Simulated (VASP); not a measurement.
SiO2:

```xyz
9
Lattice="5.0605 0.0000 0.0000 -2.5303 4.3825 0.0000 0.0000 0.0000 5.5414" Properties=species:S:1:pos:R:3 pbc="T T T"
Si    2.5303    0.0000    0.0000
Si    1.2651    2.1913    3.6942
Si   -1.2651    2.1913    1.8471
O    -0.9468    3.4683    0.9236
O     0.0000    1.8284    2.7707
O     1.5835    0.9142    4.6178
O     3.4770    0.9142    0.9236
O     2.5303    2.5541    2.7707
O     0.9468    3.4683    4.6178
```

The cell comes from a database or a generator and needn't be the stable form of this composition.

| Property | Result |
| --- | --- |
| Program | VASP 6.6.1 |
| Task | relaxation of cell and atoms |
| Functional | revPBE |
| Potentials or basis | VASP PAW PBE potentials, release 64 (Si, O) |
| Cutoff | 600 eV |
| k mesh | 5 × 5 × 4 |
| Occupations | fermi-dirac, width 0.05 eV |
| Spin | no spin polarisation |

At the start: pressure 6.9 GPa; volume 13.66 Å³/atom.

**Question.** Where does the relaxation end?

**Answer.** Over 9 steps the energy falls by 10.8 meV/atom and the volume is 14.18 Å³/atom (+3.8 %); space group P6_422 (No. 181, to 0.05 Å).

The path:
| step | energy change (eV) | largest force (eV/Å) | pressure (GPa) | volume (Å³) |
| --- | --- | --- | --- | --- |
| 1 | 0.0000 | 0.2892 | 6.85 | 122.90 |
| 2 | 0.0697 | 0.4306 | -7.64 | 133.58 |
| 3 | -0.0969 | 0.0430 | -0.02 | 127.37 |
| 4 | -0.0969 | 0.0368 | 0.10 | 127.28 |
| 5 | -0.0972 | 0.0242 | 0.09 | 127.36 |
| 6 | -0.0976 | 0.0034 | 0.05 | 127.54 |
| 7 | -0.0976 | 0.0046 | -0.10 | 127.65 |
| 8 | -0.0976 | 0.0003 | -0.03 | 127.59 |
| 9 | -0.0976 | 0.0003 | -0.02 | 127.59 |

Final structure:
```
Si O
1.0
     5.12529    0.00000    0.00000
    -2.56264    4.43863    0.00000
     0.00000    0.00000    5.60838
Si O
3 6
Direct
  0.50000 0.00000 0.00000
  0.50000 0.50000 0.66667
  0.00000 0.50000 0.33333
  0.20851 0.79149 0.16667
  0.20851 0.41703 0.50000
  0.41703 0.20851 0.83333
  0.79149 0.20851 0.16667
  0.79149 0.58297 0.50000
  0.58297 0.79149 0.83333
```

Caveat: the PAW data sets were made with another functional, which shifts forces and pressure a little.

The revPBE cell relaxation behind this (9 atoms in its input) took 3.4 min (wall time) on one MPI rank of Intel Xeon Platinum 8488C (Sapphire Rapids). Launch command: `mpirun -np 1 vasp_std > vasp.out`. The host was shared, so the time is rough.
